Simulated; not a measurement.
## Calculated ³⁹K nuclear quadrupole resonance for K2CaC2O6

Cell: an entry of the Crystallography Open Database (COD), atoms as given.

```cif
data_K2CaC2O6
_symmetry_space_group_name_H-M 'R-3m:H'
_symmetry_Int_Tables_number 166
_cell_length_a 5.3800
_cell_length_b 5.3800
_cell_length_c 18.1200
_cell_angle_alpha 90.000
_cell_angle_beta 90.000
_cell_angle_gamma 120.000
loop_
_atom_site_label
_atom_site_type_symbol
_atom_site_symmetry_multiplicity
_atom_site_Wyckoff_symbol
_atom_site_fract_x
_atom_site_fract_y
_atom_site_fract_z
K K 6 c 0.0000 0.0000 0.2130
Ca Ca 3 a 0.0000 0.0000 0.0000
C C 6 c 0.0000 0.0000 0.5860
O O 18 h 0.1380 0.8620 0.5860
```

One atom of each set is listed; the run and its k-mesh use a cell of 11 atoms with edges of 6.79, 6.79, 6.79 Å.

Method: Kohn–Sham DFT, PBE, plane waves and PAW (field gradients read without the response of the frozen cores, which leaves them typically 4 to 6 % off), scalar-relativistic, 420 eV cutoff, Γ-centred 5×5×5 k-points, Fermi–Dirac smearing 0.02 eV.

³⁹K: I = 3/2, Q = 60.30 mb (year-2017 value). Static lattice, zero field.

Q: At which frequencies do the ³⁹K NQR lines lie?

A: For I = 3/2 there is one line, ν = (|C_Q|/2)(1 + η²/3)^½.

| site | atoms | V_zz (10²¹ V/m²) | C_Q (MHz) | η | line frequencies (MHz) |
| --- | --- | --- | --- | --- | --- |
| K | 2 | 2.77 | 4.03 | 0.00 | 2.02 |

Q: And for ⁴¹K (I = 3/2, Q = 73.40 mb) on K?

A: C_Q scales with Q to 4.91 MHz, with lines at 2.45 MHz.

An axis of threefold or higher order runs through K, so V_zz lies along it and η is zero.

At this cell the principal stresses reach 5 GPa in size with PBE, which can matter for small gradients. The largest force is 0.7 eV/Å, so the atoms aren't at the calculated equilibrium and relaxing them would move these values.

The run behind this (11 atoms in its input) took 5.2 s of wall time on one thread of Intel Xeon 6975P-C (Granite Rapids), with a peak memory of 0.52 GiB. Command: `dft run input.yaml --threads 1 --pin off --max-ram 3072MiB --backend cpu --events-out ev --progress --plain --runs-dir out`. The host was shared, and the program was a development build.
